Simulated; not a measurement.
The system is CrBr2.

```
CELL_PARAMETERS angstrom
3.74467 -1.83106 0.00000
3.74467 1.83106 0.00000
-0.72685 0.00000 6.46595
ATOMIC_POSITIONS crystal
Br 0.35423 0.35423 0.76677
Br 0.64577 0.64577 0.23323
Cr 0.00000 0.00000 0.00000
```

The cell is a database's computed one.

Base run:

* Program: an electronic-structure code
* Functional: PBEsol
* Potentials or basis: all-electron LAPW, scalar-relativistic
* Cutoff: 250 eV (chosen from the basis error)
* Basis error allowed: 0.002 eV/atom
* k mesh: 8 × 8 × 4
* Occupations: fermi-dirac, width 0.05 eV
* Spin: collinear spin, ferromagnetic start
* Starting moments: [0.0, 0.0, 3.0] μB

Its results: band gap on the k mesh 0.43 eV, indirect (least direct gap 0.64 eV); pressure -2.4 GPa; net moment 4.00 μB per cell; site moments Br -0.02; Cr +3.69 μB; largest force 0.396 eV/Å.

Q: The run is repeated on the same cell with these changes: functional from PBEsol to r2SCAN. What comes out?

A: Band gap on the k mesh 1.12 eV, indirect (least direct gap 1.30 eV); pressure -0.7 GPa; net moment 4.00 μB per cell; site moments Br -0.02; Cr +3.75 μB; largest force 0.101 eV/Å.

r2SCAN gives the wider gap, since meta-GGAs in the generalised Kohn-Sham scheme recover part of the derivative discontinuity.

Caveats: this functional lacks dispersion, which binds the layers, so the pressure and a relaxed spacing across them are unreliable (some runs).

A k mesh can miss the band edges.

Wall-clock times with 3 atoms in the input: PBEsol band structure, 42 s; r2SCAN band structure, 57 s. They ran on 4 threads of Arm Neoverse V1. Launch command: `dft run input.yaml --threads 4 --pin off --max-ram 12288MiB --backend cpu --events-out ev --progress --plain --runs-dir out`. The times give a sense of scale, and aren't a controlled comparison. The hosts were shared with other jobs. The program was a development build.
